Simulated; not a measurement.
# CdCl2 (R-3m) in the unnamed code: settings compared

The runs below take CdCl2 through band structure, with HSE06, PBE0.

All numbers are computed with the unnamed code; they aren't measurements. Logs are shortened: lines on timing, memory, paths and dates and some standing lists are left out, and cuts for length are marked.

## 1. Starting point

It takes space group R-3m (No. 166, trigonal). The conventional cell has a = 3.850 Å, b = 3.850 Å, c = 17.460 Å, α = 90.00°, β = 90.00°, γ = 120.00°. Cd (site symmetry -3m) is surrounded by 6 Cl at 2.66 Å. Around Cl (site symmetry 3m) lie 3 Cd at 2.66 Å.

## 2. Band structure, HSE06

input reads:

```
crystal:
  lattice:
    - [1.925, 1.1113992682, 5.82]
    - [-1.925, 1.1113992682, 5.82]
    - [0.0, -2.2227985364, 5.82]
  atoms:
    - { symbol: Cd, position: [0.0, 0.0, 0.0] }
    - { symbol: Cl, position: [0.75, 0.75, 0.75] }
    - { symbol: Cl, position: [0.25, 0.25, 0.25] }
hamiltonian:
  xc: hse06
  pseudopotentials: { kind: paw }
kpoints:
  mp_grid: { grid: [6, 6, 6] }
  band_path:
    path:
      - [[0.0, 0.0, 0.0], [0.5, 0.0, 0.0], [0.5, 0.1909776757, -0.1909776757]]
      - [[0.8090223243, 0.5, 0.1909776757], [0.5, 0.5, 0.5], [0.0, 0.0, 0.0], [0.3454888378, 0.0, -0.3454888378]]
      - [[0.6545111622, 0.3454888378, 0.0], [0.5, 0.5, 0.0], [0.6545111622, 0.6545111622, 0.1909776757], [0.5, 0.5, 0.5]]
      - [[0.5, 0.0, 0.0], [0.8090223243, 0.3454888378, 0.3454888378]]
    npoints: 4
scf:
  occupations: { method: fermi_dirac, width: 0.05 }
  n_extra_bands: 7
output:
  forces: true
  stress: true
  eigenvalues: true
  fatbands: false
```

Potentials or basis: unnamed-code PAW.

The log of the run:

```text
Warning: output.stress: scf.convergence.dr2_threshold = 1e-7 eV (the SCF's general default) is looser than the 3e-10 eV advised for a printed stress (1e-10 eV for each atom of the cell: 3). What an SCF threshold leaves in a stress goes as its square root, and in the free energy as the threshold itself, and one threshold admits the most on a small cell: of the crystals measured, under no hybrid functional and no lock of the moments, on runs that ended without the residual-converged pass, on stresses that held no estimate of that error, the worst erred by over 100 MPa in a component at 1e-7 eV an atom and by under 5 at 1e-10. Set scf.convergence.dr2_threshold to 3e-10 eV or tighter. The threshold is an SCF's pass mark: one that does not reach it within its budget of iterations ends unconverged, or closes short of it on a stop that the run arms, and scf.convergence.dr2_threshold's page says what that costs each kind of run
Warning: output.stress: scf.exx.energy_threshold = 1e-6 eV is looser than the 3e-8 eV advised for a stress under a hybrid functional (1e-8 eV for each atom of the cell: 3). Every SCF of the exchange loop can meet its threshold on dr2 while the loop round them stops early: no threshold on dr2 bounds what that leaves in the stress. Set scf.exx.energy_threshold to 3e-8 eV or tighter. The threshold is the loop's pass mark: a loop that does not reach it within its budget of cycles ends unconverged, and scf.exx.energy_threshold's page has the law
basis.fft_grid_basis auto: the FFT boxes are laid along the combinations [[1, 0, -1], [0, 1, -1], [0, 0, 1]] of the cell's own vectors, 3.850, 3.850 and 6.230 Å long. The dense box has 27×27×45 points. Along the cell's own vectors, as sized, it would have 45×45×45, 2.78 times as many. Of the 12 symmetry operations that the crystal satisfies within crystal.symmetry.tolerance (time reversal apart; of a slab, those that keep its plane) the dense box along the cell's own vectors carries 12, and the one as laid loses 8 of those. basis.fft_grid_basis: typed keeps the cell's own vectors: state it where this run's energies or levels are differenced outside the engine with another run's, or held beside a run that keeps those vectors.
scf.n_extra_bands = 7 over 17 filled bands (N_el = 34.0): the run solves 24 bands
GPUs: using 1 of 1 available (devices: 1).
Engine: dft, x86_64-unknown-linux-gnu
Pseudopotentials: kind: paw
Pseudopotential: Cd, paw, valence charge 20, recommended cutoff 420 eV (normal), Cd.paw
Pseudopotential: Cl, paw, valence charge 7, recommended cutoff 420 eV (normal), Cl.paw
Functional definition: HSE06
  parameter a = 0.25
  parameter omega = 0.11/bohr
  exchange = pbe_x - a*pbe_x_sr(omega) + a*exact_x_sr(omega)
  correlation = pbe_c
device memory: the entry about to start is reckoned to put 0.8 GiB on a device that reports 60.9 GiB free (of which the cap on the GPU budget leaves the run 18.0 GiB)
GPU FFT provider: cuFFT
GPU libraries: cuBLAS 13.8.2, cuFFT 12.4.0, cuSOLVER 12.3.4
Crystal: 3 atoms, lattice volume = 74.709 Å³
Basis set: ecut = 420 eV, 1465 PW (Γ), FFT grids on a1−a3, a2−a3, a3, exchange–correlation on 54×54×90 points (8 copies of the dense FFT grid, shifted against one another)
Bands: 24, of which v1, the nominal top of the filled ones, is band 17 counted from 1 (16 counted from 0)
Symmetry: 12 space group operations
Space group: R-3m (ITA 166), of the structure as read, at distance tolerance 4.2e-5 Å
k-points: 32 of 216
Non-local potential: Cd, projectors of the file, l = 0: 3, l = 1: 2, l = 2: 2, l = 3: 1
Non-local potential: Cl, projectors of the file, l = 0: 2, l = 1: 2, l = 2: 2
PAW form: soft (Blöchl's): semilocal exchange-correlation on the pseudo side does not see the compensation charge
PAW frozen core: Cd, regenerated for the run's functional, and the local potential with it (the file was generated under x = pbe(κ = 0.804, μ = 0.2195149727645171), c = pbe(β = 0.06672455060314922))
PAW frozen core: Cl, regenerated for the run's functional, and the local potential with it (the file was generated under x = pbe(κ = 0.804, μ = 0.2195149727645171), c = pbe(β = 0.06672455060314922))
PAW one-centre angular grid: Cd, 590 points (default); XC on 64 Gauss nodes
PAW one-centre angular grid: Cl, 110 points (default); XC on 64 Gauss nodes
Initial density: superposition of atomic densities (neutral atoms: chi_scale 0, normalization atom), corrected by the library's trained network
Initial wavefunctions: pseudopotential atomic-orbital guess
GPU buffer pool allocated for 32805 grid points (all kernels)
GPU transforms: local potential and band sums: pruned to the plane-wave sphere, on 25×25×45
Functional: x = pbe(κ = 0.804, μ = 0.2195149727645171), c = pbe(β = 0.06672455060314922), warm-up for x = pbe(κ = 0.804, μ = 0.2195149727645171) + 0.25 (exact − pbe) at short range (hse, ω = 0.20786987370883472 Å⁻¹), c = pbe(β = 0.06672455060314922); HSE06 as pw.x's `hse` composes it (authors' and Libxc's form: `xc: wpbeh`)
SCF iter   1: F=—  HF=-10416.715053 eV  |F-HF|=—  |Δ(HF+E_count)|=         —  Δρ=9.59e-4  dr2=4.82e-4  ethr=1.77e-3  ⟨swp⟩=2.0  Hψ=5355  notcnv=0
preconditioner: auto → none  [insulator: Δε(μ)=3.409 eV  Ē_g=14.093 eV  σ=0.050 eV  W_gap=1.00  n_scr=22 (ndim 8)  ℏωp=21.9 eV  f_vac=0.122  D(μ)=0.00/eV (n_scr^D=0)]
iter 2 solved again at ethr=2.99e-8 eV; its pass at ethr=1.42e-6 eV (dr2=1.02e-5 eV) is discarded
SCF iter   2: F=-10416.714893 eV  HF=-10416.714871 eV  |F-HF|=2.20e-5  |Δ(HF+E_count)|=   1.82e-4  Δρ=2.04e-4  dr2=1.02e-5  ethr=2.99e-8  ⟨swp⟩=2.3  Hψ=3292  notcnv=0  defer=1
SCF 1 stopped early in 2 iterations: F = -10416.714893 eV  dr2 = 1.02e-5
device memory: the entry about to start is reckoned to put 1.4 GiB (of the 1.5 GiB reckoned in all, the device holds 0.1 GiB already) on a device that reports 61.9 GiB free (of which the cap on the GPU budget leaves the run 17.9 GiB)
GPU FFT provider: cuFFT
GPU libraries: cuBLAS 13.8.2, cuFFT 12.4.0, cuSOLVER 12.3.4
Initial density: handed on by an earlier stage of this run
Initial wavefunctions: those handed on with the density
GPU buffer pool allocated for 32805 grid points (all kernels)
GPU transforms: local potential and band sums: pruned to the plane-wave sphere, on 25×25×45
Functional: x = pbe(κ = 0.804, μ = 0.2195149727645171) + 0.25 (exact − pbe) at short range (hse, ω = 0.20786987370883472 Å⁻¹), c = pbe(β = 0.06672455060314922); HSE06 as pw.x's `hse` composes it (authors' and Libxc's form: `xc: wpbeh`)
Exchange kernel: α = 0.2500, screened, ω = 0.2079 Å⁻¹, Wigner–Seitz truncation, v(0) = 1046.6692 eV·Å³, q-mesh 6×6×6, nearest image of the exchange supercell L = 23.10 Å, pair-density grid 24×24×40, without the augmentation charges, whose exchange is taken in its separable form by FFT convolution over the k-point mesh (the finest that the files' search goes to), smooth part of the exact exchange by density-matrix convolution in up to 5.01 GiB of GPU memory as planned if the GPU has room (build and FFT work areas not counted)
Frozen-core exchange: fock
SCF iter   1: F=—  HF=-10421.937562 eV  |F-HF|=—  |Δ(HF+E_count)|=         —  Δρ=5.91e-3  dr2=2.02e-2  ethr=2.99e-7  ⟨swp⟩=7.8  Hψ=3932  notcnv=0
preconditioner: auto → none  [insulator: Δε(μ)=4.773 eV  Ē_g=16.199 eV  σ=0.050 eV  W_gap=1.00  n_scr=22 (ndim 8)  ℏωp=21.9 eV  f_vac=0.121  D(μ)=0.00/eV (n_scr^D=0)]
SCF iter   2: F=—  HF=-10421.932484 eV  |F-HF|=—  |Δ(HF+E_count)|=   5.08e-3  Δρ=2.32e-3  dr2=2.96e-3  ethr=2.99e-7  ⟨swp⟩=4.0  Hψ=2244  notcnv=0
SCF iter   3: F=—  HF=-10421.941646 eV  |F-HF|=—  |Δ(HF+E_count)|=   9.16e-3  Δρ=1.36e-3  dr2=1.11e-3  ethr=2.99e-7  ⟨swp⟩=4.4  Hψ=2386  notcnv=0
SCF iter   4: F=—  HF=-10421.941386 eV  |F-HF|=—  |Δ(HF+E_count)|=   2.60e-4  Δρ=2.66e-4  dr2=4.58e-5  ethr=2.99e-7  ⟨swp⟩=3.0  Hψ=1894  notcnv=0
SCF iter   5: F=—  HF=-10421.941510 eV  |F-HF|=—  |Δ(HF+E_count)|=   1.24e-4  Δρ=1.29e-4  dr2=1.76e-5  ethr=8.52e-8  ⟨swp⟩=3.0  Hψ=1886  notcnv=0
SCF iter   6: F=-10421.941505 eV  HF=-10421.941505 eV  |F-HF|=6.93e-7  |Δ(HF+E_count)|=   4.16e-6  Δρ=3.08e-5  dr2=1.92e-6  ethr=4.86e-8  ⟨swp⟩=3.0  Hψ=1484  notcnv=0
SCF 2 stopped early in 6 iterations: F = -10421.941505 eV  dr2 = 1.92e-6
  Residual-converged pass: ⟨swp⟩=3.7  Hψ=1845  notcnv=0  max |occ|·‖R‖ = 6.6e-6 eV (tolerance 6.7e-6 eV)  dr2=1.93e-6  dr2_onsite=3.02e-8  max |Δocc| = 0.0e0
hybrid outer 1: dexx = +1.031e-2 eV, tail = 2.97e-5 eV
GPU FFT provider: cuFFT
GPU libraries: cuBLAS 13.8.2, cuFFT 12.4.0, cuSOLVER 12.3.4
GPU buffer pool allocated for 32805 grid points (all kernels)
GPU transforms: local potential and band sums: pruned to the plane-wave sphere, on 25×25×45
Exchange kernel: α = 0.2500, screened, ω = 0.2079 Å⁻¹, Wigner–Seitz truncation, v(0) = 1046.6692 eV·Å³, q-mesh 6×6×6, nearest image of the exchange supercell L = 23.10 Å, pair-density grid 24×24×40, without the augmentation charges, whose exchange is taken in its separable form by FFT convolution over the k-point mesh (the finest that the files' search goes to), smooth part of the exact exchange by density-matrix convolution in up to 5.01 GiB of GPU memory as planned if the GPU has room (build and FFT work areas not counted)
Frozen-core exchange: fock
SCF iter   1: F=—  HF=-10421.941519 eV  |F-HF|=—  |Δ(HF+E_count)|=         —  Δρ=4.14e-5  dr2=3.10e-7  ethr=4.37e-7  ⟨swp⟩=4.7  Hψ=1880  notcnv=0
preconditioner: auto → none  [insulator: Δε(μ)=4.804 eV  Ē_g=16.191 eV  σ=0.050 eV  W_gap=1.00  n_scr=22 (ndim 8)  ℏωp=21.9 eV  f_vac=0.125  D(μ)=0.00/eV (n_scr^D=0)]
SCF iter   2: F=—  HF=-10421.941519 eV  |F-HF|=—  |Δ(HF+E_count)|=   1.47e-7  Δρ=1.75e-5  dr2=1.01e-7  ethr=8.48e-10  ⟨swp⟩=4.0  Hψ=1976  notcnv=0
SCF iter   3: F=—  HF=-10421.941519 eV  |F-HF|=—  |Δ(HF+E_count)|=   2.17e-8  Δρ=7.62e-6  dr2=1.10e-8  ethr=2.67e-10  ⟨swp⟩=3.3  Hψ=1488  notcnv=0
SCF iter   4: F=—  HF=-10421.941519 eV  |F-HF|=—  |Δ(HF+E_count)|=   9.00e-9  Δρ=1.90e-6  dr2=1.47e-9  ethr=3.13e-11  ⟨swp⟩=4.3  Hψ=2023  notcnv=0  defer=3
SCF iter   5: F=-10421.941519 eV  HF=-10421.941519 eV  |F-HF|=6.55e-11  |Δ(HF+E_count)|=  5.78e-10  Δρ=2.58e-7  dr2=8.78e-11  ethr=4.30e-12  ⟨swp⟩=3.2  Hψ=1680  notcnv=0
SCF 3 converged in 5 iterations: F = -10421.941519 eV  dr2 = 8.78e-11
  Residual-converged pass: ⟨swp⟩=2.9  Hψ=1224  notcnv=0  max |occ|·‖R‖ = 5.4e-7 eV (tolerance 5.4e-7 eV)  dr2=9.13e-11  dr2_onsite=1.85e-12  max |Δocc| = 0.0e0
hybrid outer 2: dexx = +2.628e-7 eV, tail = 2.18e-8 eV, Δε = 2.78e-3 eV (about 8.96e-5 eV left of the loop's levels), ΔF = 6.52e-4 eV/Å (tail 3.07e-4)
device memory: the entry about to start is reckoned to put 0.5 GiB on a device that reports 61.7 GiB free (of which the cap on the GPU budget leaves the run 18.0 GiB)
NSCF: frozen V_eff on 40 k-points, pencils in batches of 32, up to order 108
hybrid SCF converged: 2 outer / 11 inner (+2 warm-up), last move |dexx| = 2.63e-7 eV, tail = 2.18e-8 eV
Stability not checked: this state was not tested for a lower state beside it, because the functional holds exact exchange (a hybrid, or Hartree-Fock), whose exchange loop this test does not read (fock_operator; see scf.lower_state_search)
Free energy (F): -10421.941520 eV
Frozen-core exchange: fock
Harris-Foulkes:  -10421.941520 eV  (|F-HF|=6.55e-11)
Internal energy: -10421.941520 eV  (E = F + TS)
E sigma→0 (E₀):  -10421.941520 eV
Fermi energy:    5.448687 eV
--- Per-component energies (eV) ---
  E_band       = -645.614971
  E_kinetic    = 826.999218
  E_local      = -4980.667533  (includes V_loc(G=0)·N_el)
  E_nonlocal   = 93.112185
  E_hartree    = 2249.309744
  E_xc         = -312.108516
  E_vxc        = -368.801264  (∫ρ·V_xc dr)
  E_exx        = -118.945507  (= α·E_x^exact, valence–valence)
  E_paw        = -5368.847188  (= ΣΔE_a)
  E_vpaw       = -476.988009  (= ΣTr[D̂ρ^β])
  E_aug_tail   = 0.000193  (compensation charges beyond the density's cutoff)
  E_ewald      = -2809.969811
  E_core_change = -0.824305  (= ΣΔE_core)
  E_smearing   = -0.000000  (= −TS)
  E_closure    = 0.000000  (closes the sum)
  Σ components = -10421.941520   (vs F -10421.941520, Δ=-1.82e-12)
--- Forces (eV/Å), atoms counted from 1 ---
  atom   1  Cd     0.00000000     0.00000000     0.00000000
  atom   2  Cl     0.00000000     0.00000000    -0.26603109
  atom   3  Cl     0.00000000    -0.00000000     0.26603109
  max |Σ_I F_I| component: 0.00e0 eV/Å
--- Stress (GPa, compression-positive) ---
        0.334291       0.000000       0.000000
        0.000000       0.334291       0.000000
        0.000000       0.000000       0.102143
  P = ⅓ Tr σ = 0.2569 GPa (2.569 kbar)
--- Band table (eV; the first three rows and the last of 32) ---
  k-point 0: bands = ["-102.0502", "-61.8059", "-61.8058", "-61.8058", "-12.0146", "-11.2359", "-4.5783", "-4.5783", "-4.3742", "-4.1501", "-4.1501", "-0.2631", "2.3442", "2.3442", "2.7328", "2.7328", "2.7731", "7.7700", "10.4794", "13.5325", "13.5325", "15.7032", "16.2151", "16.2151"]
  k-point 1: bands = ["-102.0502", "-61.8062", "-61.8059", "-61.8059", "-11.8867", "-11.2494", "-4.5345", "-4.4877", "-4.3056", "-4.1729", "-4.1474", "-0.1677", "1.5955", "2.1067", "2.1374", "2.6840", "2.7909", "8.6218", "11.3277", "12.5529", "13.9612", "15.2411", "15.8922", "16.5124"]
  k-point 2: bands = ["-102.0502", "-61.8068", "-61.8060", "-61.8057", "-11.6058", "-11.2826", "-4.4866", "-4.3757", "-4.1989", "-4.1192", "-4.0912", "-0.1302", "0.6746", "1.2827", "1.7149", "2.5219", "2.6134", "9.4373", "11.6869", "13.3695", "14.4825", "14.5241", "14.8337", "16.0724"]
  k-point 31: bands = ["-102.0502", "-61.8059", "-61.8059", "-61.8059", "-11.8142", "-11.4778", "-4.5748", "-4.5748", "-4.3259", "-4.1499", "-4.1499", "0.4490", "1.5394", "2.1937", "2.1937", "2.8737", "2.8737", "8.9520", "10.5447", "13.8891", "13.8891", "15.3777", "15.5104", "16.6910"]
```

Wall time 86 s (1 × NVIDIA H100 80GB HBM3 with 2 threads of AMD EPYC 7R13 (Zen 3), shared host); peak memory 3.6 GiB.

Results:

```yaml
Free_energy: -10421.9415 eV
Pressure: 0.3 GPa
Largest_force: 0.266 eV/Å
Band_gap_on_the_k_mesh: 4.80 eV, indirect (least direct gap 5.00 eV)
Band_gap_along_the_path: 4.80 eV, indirect (least direct gap 5.00 eV)
```

Forces on the atoms (eV/Å):
```
Cd   0.000  0.000  0.000
Cl   0.000  0.000 -0.266
Cl   0.000  0.000  0.266
```

Levels at the corners of the path, in eV from the valence-band top:
```csv
point,band 15,band 16,band 17,band 18,band 19,band 20
Γ,-0.24,-0.24,-0.19,4.80,7.51,10.56
L,-1.46,-0.75,-0.39,6.46,8.77,10.65
B1,-1.73,-0.51,-0.37,6.69,9.44,9.84
B,-1.73,-0.51,-0.37,6.69,9.44,9.84
Z,-0.77,-0.09,-0.09,5.98,7.58,10.92
Γ,-0.24,-0.24,-0.19,4.80,7.51,10.56
X,-1.73,-0.50,-0.39,6.72,9.57,9.80
Q,-1.73,-0.50,-0.39,6.72,9.57,9.80
F,-1.21,-0.09,0.00,5.85,7.92,10.24
P1,-1.25,-0.24,-0.15,5.99,8.22,10.37
Z,-0.77,-0.09,-0.09,5.98,7.58,10.92
L,-1.46,-0.75,-0.39,6.46,8.77,10.65
P,-1.25,-0.24,-0.15,5.99,8.22,10.37
```

Caveat: the cell's inner coordinates are idealised or old, which leaves forces on the atoms; the PAW data sets come from PBE, with cores solved anew for the run's functional, which leaves a small shift of forces and pressure; the thresholds are loose for stress.

## 3. Band structure, PBE0

input: that of step 2 with these lines changed.

```diff
@@ -10,3 +10,3 @@
 hamiltonian:
-  xc: hse06
+  xc: pbe0
   pseudopotentials: { kind: paw }
@@ -29 +29,5 @@
   fatbands: false
+  write_density: true
+  write_potential: true
+  elf: true
+  volumetric_format: npy
```

Potentials or basis: unnamed-code PAW.

Run time: 79 s. Hardware: 1 × NVIDIA H100 80GB HBM3 with 2 threads of AMD EPYC 7R13 (Zen 3), shared host; peak memory 3.5 GiB.

It converged, with:

```yaml
Free_energy: -10421.7154 eV
Pressure: 0.2 GPa
Largest_force: 0.275 eV/Å
Band_gap_on_the_k_mesh: 5.52 eV, indirect (least direct gap 5.72 eV)
Band_gap_along_the_path: 5.52 eV, indirect (least direct gap 5.72 eV)
```

Forces on the atoms (eV/Å):
```
Cd   0.000  0.000  0.000
Cl   0.000  0.000 -0.275
Cl   0.000  0.000  0.275
```

Stress tensor (GPa, compression positive):
```
0.23 0.00 0.00
0.00 0.23 0.00
0.00 0.00 0.02
```

Levels at the corners of the path, in eV from the valence-band top:
```csv
point,band 15,band 16,band 17,band 18,band 19,band 20
Γ,-0.23,-0.23,-0.19,5.52,8.24,11.32
L,-1.47,-0.76,-0.39,7.22,9.51,11.41
B1,-1.75,-0.52,-0.37,7.45,10.19,10.59
B,-1.75,-0.52,-0.37,7.45,10.19,10.59
Z,-0.78,-0.09,-0.09,6.73,8.31,11.68
Γ,-0.23,-0.23,-0.19,5.52,8.24,11.32
X,-1.74,-0.51,-0.40,7.48,10.32,10.55
Q,-1.74,-0.51,-0.40,7.48,10.32,10.55
F,-1.22,-0.09,0.00,6.60,8.65,10.99
P1,-1.26,-0.25,-0.15,6.74,8.96,11.12
Z,-0.78,-0.09,-0.09,6.73,8.31,11.68
L,-1.47,-0.76,-0.39,7.22,9.51,11.41
P,-1.26,-0.25,-0.15,6.74,8.96,11.12
```

Caveat: the cell's inner coordinates are idealised or old, which leaves forces on the atoms; the PAW data sets come from PBE, with cores solved anew for the run's functional, which leaves a small shift of forces and pressure; the thresholds are loose for stress.
